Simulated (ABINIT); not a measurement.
# C (P-1) in ABINIT: reference runs

Aim: a first look at C with PBE, on the cell as given.

Everything below comes from runs of ABINIT 10.8.3 (patched build). Logs are shortened: lines on timing, memory, paths and dates and some standing lists are left out, and cuts for length are marked. The log counts tension as positive stress, the text compression.

## (1) The crystal as given

The typed cell holds 2 atoms: a = 2.522 Å, b = 2.522 Å, c = 2.522 Å, α = 60.00°, β = 60.00°, γ = 60.00°.

This isn't the form of C at room conditions, which is graphite.

## (2) Single point, PBE

run.abi

```
# Pseudopotentials
pp_dirpath "./"
pseudos "C.GGA_PBE-JTH.xml"

# Structure
structure "poscar:POSCAR"
natom 2
chkprim 0
chksymtnons 0
tolsym 1.0e-6

# Plane-wave basis
ecut 19.0
pawecutdg 38.0
pawxcdev 0
pawovlp -1

# k points
kptopt 1
ngkpt 13 13 13
nshiftk 1
shiftk 0.0 0.0 0.0

# Exchange and correlation
ixc 11

# Bands and occupations
nband 8
occopt 3
tsmear 0.00183747

# SCF cycle
nstep 100
tolvrs 1.0e-9

# Output
iomode 3
prtwf 0
prtden 0
prteig 0
prtebands 0
enunit 1
```

POSCAR

```
C
1.0
    0.0000000000      1.7834000000      1.7834000000
    1.7834000000      0.0000000000      1.7834000000
    1.7834000000      1.7834000000      0.0000000000
C
2
Direct
    0.4924823900      0.3883829500      0.4666611300  C
    0.7575176100      0.8616170500      0.7833388700  C
```

Potentials or basis: JTH PAW PBE v2.0.

Started as:

```console
$ abinit run.abi > log 2>&1
```

run.abo:

```text
.Version 10.8.3 of ABINIT
 Symmetries : space group P-1 (#  2); Bravais aP (primitive triclinic)
================================================================================
 Values of the parameters that define the memory need of the present run
     intxc =       0    ionmov =       0      iscf =      17    lmnmax =       8
     lnmax =       4     mgfft =      20  mpssoang =       2    mqgrid =    3001
     natom =       2  nloc_mem =       2    nspden =       1   nspinor =       1
    nsppol =       1      nsym =       2    n1xccc =       1    ntypat =       1
    occopt =       3   xclevel =       2
       mpw =         314          nfft =        8000          nkpt =        1099
 PAW method is used; the additional fine FFT grid is defined by:
   mgfftf=        30    nfftf =     27000
================================================================================
================================================================================

--------------------------------------------------------------------------------
------------- Echo of variables that govern the present computation ------------
--------------------------------------------------------------------------------
 -outvars: echo values of preprocessed input variables --------
            acell      1.0000000000E+00  1.0000000000E+00  1.0000000000E+00 Bohr
              amu      1.20110000E+01
          chkprim           0
      chksymtnons           0
             ecut      1.90000000E+01 Hartree
           enunit           1
                       outvar_i_n : Printing only first  50 k-points.
              ixc          11
                       outvar_i_n : Printing only first  50 k-points.
         kptrlatt       13    0    0      0   13    0      0    0   13
          kptrlen      6.19592254E+01
            natom           2
            nband           8
            ngfft          20      20      20
          ngfftdg          30      30      30
             nkpt        1099
            nstep         100
             nsym           2
           ntypat           1
                       prtocc : prtvol=0, do not print more k-points.
           occopt           3
        pawecutdg      3.80000000E+01 Hartree
          pawovlp     -1.0000000000E+00
         pawxcdev           0
           prtden           0
        prtebands           0
           prteig           0
            prtwf           0
            rprim      0.0000000000E+00  3.3701375729E+00  3.3701375729E+00
                       3.3701375729E+00  0.0000000000E+00  3.3701375729E+00
                       3.3701375729E+00  3.3701375729E+00  0.0000000000E+00
          spgroup           2
           tolsym      1.00000000E-06
           tolvrs      1.00000000E-09
           tsmear      1.83747000E-03 Hartree
            typat      1  1
           useylm           1
                       outvars : Printing only first  50 k-points.
           xangst      1.5248856123E+00  1.7105365536E+00  1.5709352474E+00
                       2.9336143877E+00  2.7479634464E+00  2.8875647526E+00
            xcart      2.8816161805E+00  3.2324456146E+00  2.9686373790E+00
                       5.5437277518E+00  5.1928983178E+00  5.4567065533E+00
             xred      4.9248239000E-01  3.8838295000E-01  4.6666113000E-01
                       7.5751761000E-01  8.6161705000E-01  7.8333887000E-01
            znucl        6.00000

================================================================================

 chkinp: Checking input parameters for consistency.

================================================================================
== DATASET  1 ==================================================================

--- !DatasetInfo
iteration_state: {dtset: 1, }
dimensions: {natom: 2, nkpt: 1099, mband: 8, nsppol: 1, nspinor: 1, nspden: 1, mpw: 314, }
cutoff_energies: {ecut:  19.0, pawecutdg:  38.0, }
electrons: {nelect:   8.00000000E+00, charge:   0.00000000E+00, occopt:   3.00000000E+00, tsmear:   1.83747000E-03, }
meta: {optdriver: 0, ionmov: 0, optcell: 0, iscf: 17, paral_kgb: 0, }
...

 Exchange-correlation functional for the present dataset will be:
  GGA: Perdew-Burke-Ernzerhof functional - ixc=11
  J.P.Perdew, K.Burke, M.Ernzerhof, PRL 77, 3865 (1996)

 Real(R)+Recip(G) space primitive vectors, cartesian coordinates (Bohr,Bohr^-1):
 R(1)=  0.0000000  3.3701376  3.3701376  G(1)= -0.1483619  0.1483619  0.1483619
 R(2)=  3.3701376  0.0000000  3.3701376  G(2)=  0.1483619 -0.1483619  0.1483619
 R(3)=  3.3701376  3.3701376  0.0000000  G(3)=  0.1483619  0.1483619 -0.1483619
 Unit cell volume ucvol=  7.6554881E+01 bohr^3
 Angles (23,13,12)=  6.00000000E+01  6.00000000E+01  6.00000000E+01 degrees

 Coarse grid specifications (used for wave-functions):

 getcut: wavevector=  0.0000  0.0000  0.0000  ngfft=  20  20  20
         ecut(hartree)=     19.000   => boxcut(ratio)=   2.13858

 Fine grid specifications (used for densities):

 getcut: wavevector=  0.0000  0.0000  0.0000  ngfft=  30  30  30
         ecut(hartree)=     38.000   => boxcut(ratio)=   2.27083

 getcut : COMMENT -
  Note that boxcut > 2.2 ; recall that boxcut=Gcut(box)/Gcut(sphere) = 2
  is sufficient for exact treatment of convolution.
  Such a large boxcut is a waste : you could raise ecut
  e.g. ecut=   48.988150 Hartrees makes boxcut=2

--- Pseudopotential description ------------------------------------------------
- pspini: atom type   1  psp file is ./C.GGA_PBE-JTH.xml
 Pseudopotential format is: paw10
 basis_size (lnmax)=  4 (lmn_size=  8), orbitals=   0   0   1   1
 Spheres core radius: rc_sph= 1.50736703
 Shapefunction is SIN type: shapef(r)=[sin(pi*r/rshp)/(pi*r/rshp)]**2
 Radius for shape functions =  1.30052589
 Compensation charge density is not taken into account in XC energy/potential

   6.99883411E+01                                ecore*ucvol(ha*bohr**3)
--------------------------------------------------------------------------------

================================================================================

--- !BeginCycle
iteration_state: {dtset: 1, }
solver: {iscf: 17, nstep: 100, nline: 4, wfoptalg: 10, }
tolerances: {tolvrs: 1.00E-09, }
...

     iter   Etot(hartree)      deltaE(h)  residm     nres2
 ETOT  1  -11.349861694584    -1.135E+01 5.104E-01 1.954E+01
 ETOT  2  -11.343815110045     6.047E-03 3.531E-02 1.534E+00
 ETOT  3  -11.341048117494     2.767E-03 5.480E-03 2.510E-02
 ETOT  4  -11.341117563638    -6.945E-05 2.221E-03 1.931E-03
 ETOT  5  -11.341120716425    -3.153E-06 1.459E-03 2.627E-04
 ETOT  6  -11.341120765424    -4.900E-08 3.294E-04 1.052E-05
 ETOT  7  -11.341120783097    -1.767E-08 5.452E-04 2.276E-07
 ETOT  8  -11.341120783540    -4.428E-10 2.873E-04 1.981E-08
 ETOT  9  -11.341120783511     2.888E-11 5.928E-04 9.848E-10

 At SCF step    9       nres2   =  9.85E-10 < tolvrs=  1.00E-09 =>converged.

 Cartesian components of stress tensor (hartree/bohr^3)
  sigma(1 1)= -2.10706609E-03  sigma(3 2)= -7.34386382E-04
  sigma(2 2)= -4.63265985E-03  sigma(3 1)= -2.43760020E-03
  sigma(3 3)= -2.29250126E-03  sigma(2 1)= -8.81073561E-04

--- !ResultsGS
iteration_state: {dtset: 1, }
comment   : Summary of ground state results
lattice_vectors:
- [  0.0000000,   3.3701376,   3.3701376, ]
- [  3.3701376,   0.0000000,   3.3701376, ]
- [  3.3701376,   3.3701376,   0.0000000, ]
lattice_lengths: [   4.76609,    4.76609,    4.76609, ]
lattice_angles: [ 60.000,  60.000,  60.000, ] # degrees, (23, 13, 12)
lattice_volume:   7.6554881E+01
convergence: {deltae:  2.888E-11, res2:  9.848E-10, residm:  5.928E-04, diffor: null, }
etotal    :  -1.13411208E+01
entropy   :   0.00000000E+00
fermie    :   3.98141727E-01
cartesian_stress_tensor: # hartree/bohr^3
- [ -2.10706609E-03,  -8.81073561E-04,  -2.43760020E-03, ]
- [ -8.81073561E-04,  -4.63265985E-03,  -7.34386382E-04, ]
- [ -2.43760020E-03,  -7.34386382E-04,  -2.29250126E-03, ]
pressure_GPa:   8.8579E+01
xred      :
- [  4.9248E-01,   3.8838E-01,   4.6666E-01,  C]
- [  7.5752E-01,   8.6162E-01,   7.8334E-01,  C]
cartesian_forces: # hartree/bohr
- [  1.49899846E-01,  -2.32688770E-01,   1.32219749E-01, ]
- [ -1.49899846E-01,   2.32688770E-01,  -1.32219749E-01, ]
force_length_stats: {min:   3.06750859E-01, max:   3.06750859E-01, mean:   3.06750859E-01, }
...

 Integrated electronic density in atomic spheres:
 ------------------------------------------------
 Atom  Sphere_radius  Integrated_density
    1        1.50737          2.82650135
    2        1.50737          2.83138870

================================================================================

 ----iterations are completed or convergence reached----

 Mean square residual over all n,k,spin=   11.694E-08; max=  59.278E-05
 reduced coordinates (array xred) for    2 atoms
       0.492482390000      0.388382950000      0.466661130000
       0.757517610000      0.861617050000      0.783338870000
 rms dE/dt=  6.0456E-01; max dE/dt=  9.5078E-01; dE/dt below (all hartree)
    1       0.338594423558     -0.950781846568      0.279010062116
    2      -0.338594423558      0.950781846568     -0.279010062116

 cartesian coordinates (angstrom) at end:
    1      1.52488561227200     1.71053655356800     1.57093524735600
    2      2.93361438772800     2.74796344643200     2.88756475264400

 cartesian forces (hartree/bohr) at end:
    1      0.14989984624395    -0.23268876986417     0.13221974857652
    2     -0.14989984624395     0.23268876986417    -0.13221974857652
 frms,max,avg= 1.7710269E-01 2.3268877E-01   0.000E+00  0.000E+00  0.000E+00 h/b

 cartesian forces (eV/Angstrom) at end:
    1      7.70816001347461   -11.96533763305304     6.79901283761569
    2     -7.70816001347461    11.96533763305304    -6.79901283761569
 frms,max,avg= 9.1069865E+00 1.1965338E+01   0.000E+00  0.000E+00  0.000E+00 e/A
 length scales=  1.000000000000  1.000000000000  1.000000000000 bohr
              =  0.529177210544  0.529177210544  0.529177210544 angstroms
 Fermi (or HOMO) energy (eV) =  10.83399   Average Vxc (eV)= -13.38691
 Eigenvalues (   eV  ) for nkpt=1099  k points:
 kpt#   1, nband=  8, wtk=  0.00046, kpt=  0.0000  0.0000  0.0000 (reduced coord)
 -11.49512    4.23584   10.42160   11.47016   13.75198   18.59419   20.37446   25.41243
 prteigrs : prtvol=0 or 1, do not print more k-points.

--- !EnergyTerms
iteration_state     : {dtset: 1, }
comment             : Components of total free energy in Hartree
kinetic             :  7.11324222638993E+00
hartree             :  1.07097223438552E+00
xc                  : -4.36666372741982E+00
Ewald energy        : -1.24846434082131E+01
psp_core            :  9.14224415185389E-01
local_psp           : -5.18396506670862E+00
PAW spherical_terms :  1.59577979124842E+00
internal            : -1.13410535351322E+01
'-kT*entropy'       : -6.75474873240129E-05
total_energy        : -1.13411210826196E+01
total_energy_eV     : -3.08607626241599E+02
...

--- !EnergyTermsDC
iteration_state     : {dtset: 1, }
comment             : '"Double-counting" decomposition of free energy'
band_energy         :  3.08755003997235E-01
Ewald energy        : -1.24846434082131E+01
psp_core            :  9.14224415185389E-01
xc_dc               : -9.00113468910448E-01
PAW spherical_terms :  8.20724221917198E-01
internal            : -1.13410532360237E+01
'-kT*entropy'       : -6.75474873240129E-05
total_energy_dc     : -1.13411207835110E+01
total_energy_dc_eV  : -3.08607618102441E+02
...

--- !EnergyTermsWithPAWCore
iteration_state     : {dtset: 1, }
comment             : 'Components of total free energy, including PAW core contributions'
Total energy        : -7.60549553931804E+01
Total energy DC     : -7.60549550940718E+01
Total energy (eV)   : -2.06956076712469E+03
Total energy DC (eV): -2.06956075898553E+03
...

 Cartesian components of stress tensor (hartree/bohr^3)
  sigma(1 1)= -2.10706609E-03  sigma(3 2)= -7.34386382E-04
  sigma(2 2)= -4.63265985E-03  sigma(3 1)= -2.43760020E-03
  sigma(3 3)= -2.29250126E-03  sigma(2 1)= -8.81073561E-04

-Cartesian components of stress tensor (GPa)         [Pressure=  8.8579E+01 GPa]
- sigma(1 1)= -6.19920247E+01  sigma(3 2)= -2.16063933E+01
- sigma(2 2)= -1.36297558E+02  sigma(3 1)= -7.17166740E+01
- sigma(3 3)= -6.74477156E+01  sigma(2 1)= -2.59220791E+01

== END DATASET(S) ==============================================================
================================================================================

 -outvars: echo values of variables after computation  --------
            acell      1.0000000000E+00  1.0000000000E+00  1.0000000000E+00 Bohr
           etotal     -1.1341120784E+01
            fcart      1.4989984624E-01 -2.3268876986E-01  1.3221974858E-01
                      -1.4989984624E-01  2.3268876986E-01 -1.3221974858E-01
            rprim      0.0000000000E+00  3.3701375729E+00  3.3701375729E+00
                       3.3701375729E+00  0.0000000000E+00  3.3701375729E+00
                       3.3701375729E+00  3.3701375729E+00  0.0000000000E+00
           strten     -2.1070660927E-03 -4.6326598508E-03 -2.2925012552E-03
                      -7.3438638157E-04 -2.4376002025E-03 -8.8107356120E-04
           xangst      1.5248856123E+00  1.7105365536E+00  1.5709352474E+00
                       2.9336143877E+00  2.7479634464E+00  2.8875647526E+00
             xred      4.9248239000E-01  3.8838295000E-01  4.6666113000E-01
                       7.5751761000E-01  8.6161705000E-01  7.8333887000E-01
 Calculation completed.
```

Run time: 55 s. Hardware: 1 thread of Arm Neoverse V1, shared host; peak memory 0.16 GiB.

What came out:

- Free energy: -308.6076 eV
- Pressure: 88.6 GPa
- Largest force: 15.774 eV/Å
- Band gap on the k mesh: none (metal or under the smearing width)

Forces on the atoms (eV/Å):
```
C     7.708 -11.965   6.799
C    -7.708  11.965  -6.799
```

Levels at points of the mesh, in eV from the Fermi level:
```
           k point  band 1  band 2  band 3  band 4  band 5  band 6  band 7  band 8
(0.00, 0.00, 0.00)  -22.33   -6.60   -0.41    0.64    2.92    7.76    9.54   14.58
```

Caveat: the atomic spheres overlap; the pressure on the cell as given is tens of GPa; forces of over 1 eV/Å show positions far from the minimum, so gaps and moduli don't describe the material at rest.
